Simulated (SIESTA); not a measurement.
**FePtO2 under changes of volume**

One of the cells (12.221 Å³/atom); the others are scaled copies at fixed shape and fractional positions:

```xyz
4
Lattice="2.6124 -1.5060 0.0000 2.6124 1.5060 0.0000 -1.7503 0.0000 6.2125" Properties=species:S:1:pos:R:3 pbc="T T T"
Pt    0.0000    0.0000    0.0000
Fe    1.7373    0.0000    3.1062
O     3.4715    0.0000    4.1685
O     0.0031    0.0000    2.0440
```

The cell comes from a database or a generator and needn't be the stable form of this composition.

```yaml
Program: SIESTA 5.4.2
Functional: PBEsol
Potentials_or_basis: PseudoDojo 0.4 standard (PBEsol files)
Basis: DZP (energy shift 0.003 Ry; two zetas on semicore shells)
Grid_cutoff: 800 Ry
Energy_shift: 0.003 Ry
k_mesh: 10 × 10 × 5
Occupations: fermi-dirac, width 0.05 eV
Spin: collinear spin, ferromagnetic start
Starting_moments: "[0.0, 3.0, 0.0, 0.0] μB"
```

```csv
volume (Å³/atom),energy over the lowest point (meV/atom),pressure (GPa),moment (μB per cell),largest force (eV/Å)
11.262,0.00,-5.9,2.93,0.048
11.502,10.59,-7.7,3.28,0.212
11.741,23.97,-10.0,3.52,0.364
12.221,61.03,-14.7,3.83,0.469
12.460,84.57,-16.9,3.94,0.478
12.700,?,?,?,?
```

Q: What does the run at 12.700 Å³/atom give?

A: Energy over the lowest point 111.18 meV/atom; pressure -18.9 GPa; moment 4.02 μB per cell; largest force 0.465 eV/Å.

Worked out: A Birch-Murnaghan fit of order 3 (a polynomial in V^(-2/3)) to the other rows has no minimum within the range. It gives 111.80 meV/atom at 12.700 Å³/atom, against the run's 111.18, and -dE/dV = -19.4 GPa, against -18.9. A parabola through the other rows of the moment, of slope -0.066 μB per Å³/atom there, extrapolates to 3.94 μB, against the run's 4.02.

Energies are extrapolated to zero smearing.

Caveats: short orbitals over semicore shells can move pressures by several GPa; the basis of atomic orbitals isn't converged, which shifts pressures, moduli and gaps; a cell with one magnetic atom can't hold antiferromagnetic order, which such compounds often take.

Run times: 6 timed runs behind this (PBEsol single point; inputs of 4 atoms) took 4.1 to 5.5 min of wall time each (median 4.5 min), on one thread of Intel Xeon Platinum 8375C (Ice Lake). Launch command of the longest: `siesta < FePtO2.fdf > FePtO2.out 2>&1`. The hosts were shared with other jobs, which can slow a run.
